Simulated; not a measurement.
Crystal: LaS.

```
La S
1.0
     0.00000    2.92700    2.92700
     2.92700    0.00000    2.92700
     2.92700    2.92700    0.00000
La S
1 1
Direct
  0.00000 0.00000 0.00000
  0.50000 0.50000 0.50000
```

| Quantity | Value |
| --- | --- |
| Program | unnamed code |
| Task | relaxation of cell and atoms |
| Functional | r2SCAN |
| Potentials or basis | built-in PAW |
| Cutoff | 500 eV (not typed: the program's choice for these potentials) |
| k mesh | 8 × 8 × 8 |
| Occupations | fermi-dirac, width 0.05 eV |
| Spin | no spin polarisation |
| Hubbard terms | La f U = 8 eV |

At the start: volume 25.08 Å³/atom.

**Question.** How do energy, volume and symmetry change on relaxing?

**Answer.** It ends after 4 steps and the volume is 26.17 Å³/atom (+4.4 %); space group Fm-3m (No. 225, to 0.05 Å).

Step by step:
```
step  energy change (eV)  largest force (eV/Å)  volume (Å³)
   1              0.0000                0.0000        50.15
   2             -0.0238                0.0000        52.55
   3             -0.0241                0.0000        52.34
   4             -0.0245                0.0000        52.34
```

Final structure:
```
CELL_PARAMETERS angstrom
0.00000 2.96890 2.96890
2.96890 0.00000 2.96890
2.96890 2.96890 0.00000
ATOMIC_POSITIONS crystal
La 0.00000 0.00000 0.00000
S 0.50000 0.50000 0.50000
```

Caveat: the magnetic or orbital state may not be the lowest; the plane-wave basis is chosen anew once the cell has moved, so the energies of steps on either side of that aren't comparable; the PAW data sets come from PBE, with cores solved anew for the run's functional, which leaves a small shift of forces and pressure.

Run time: the r2SCAN+U cell relaxation behind this (2 atoms in its input) took 11 s of wall time on 2 threads of Arm Neoverse V1, with a peak memory of 0.51 GiB. Command: `dft run input.yaml --threads 2 --pin off --max-ram 5120MiB --backend cpu --events-out ev --progress --plain --runs-dir out`. The host was shared, so the time is rough. The program was a development build.
